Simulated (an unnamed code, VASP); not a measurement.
# H4CN2O: VASP beside the unnamed code

```xyz
16
Lattice="5.5780 0.0000 0.0000 0.0000 5.5780 0.0000 0.0000 0.0000 4.6860" Properties=species:S:1:pos:R:3 pbc="T T T"
H     1.4486    4.2376    1.3325
H     4.2376    4.1294    3.3535
H     4.1294    1.3404    1.3325
H     1.3404    1.4486    3.3535
H     0.8017    3.5907    4.5119
H     3.5907    4.7763    0.1741
H     4.7763    1.9873    4.5119
H     1.9873    0.8017    0.1741
C     0.0000    2.7890    1.5473
C     2.7890    0.0000    3.1387
N     0.8145    3.6035    0.8451
N     3.6035    4.7635    3.8409
N     4.7635    1.9745    0.8451
N     1.9745    0.8145    3.8409
O     0.0000    2.7890    2.8197
O     2.7890    0.0000    1.8663
```

Alike in both runs: functional PBE; k mesh 4 × 4 × 5; occupations fermi-dirac, width 0.02 eV; no spin polarisation.

The unnamed code relaxed the structure, and its values are those at the end. VASP's run is a single point on that final structure, the one shown.

```csv
,VASP,unnamed code
version,VASP 6.6.1,unnamed code
potentials or method,"VASP PAW PBE potentials, release 64 (H, C, N, O)","plane-wave PAW, scalar-relativistic"
plane-wave cutoff (eV),520,420
valence electrons in the cell,48,48
```

VASP gave:

```
gap on the k mesh at the Fermi level (eV) : 5.12
pressure (GPa)                            : 1.0
rms of the force components (eV/Å)        : 0.088
```

Question: Which values does the unnamed code return?

Answer: gap on the k mesh at the Fermi level (eV): 5.12; pressure (GPa): 1.0; rms of the force components (eV/Å): 0.004.

The unnamed code warned: «stress_scf_threshold_loose».

Caveats: an odd mesh through Γ misses points on the zone boundary, where band edges often lie.

Run times:

|  | VASP | unnamed code |
| --- | --- | --- |
| wall time | not given | 58 s |
| run on | 1 core | 1 thread |
| processor | Intel Xeon 6975P-C (Granite Rapids) | not recorded |
| launch command | `mpirun -np 1 vasp_std > vasp.out` | `dft run input.yaml --threads 1 --pin off --max-ram 2560MiB --backend cpu --events-out ev --progress --plain --runs-dir out` |

Each time is that of a single run on a host shared with other jobs, which can slow it. The unnamed code's time covers its whole relaxation, of 7 steps. The unnamed code was a development build.
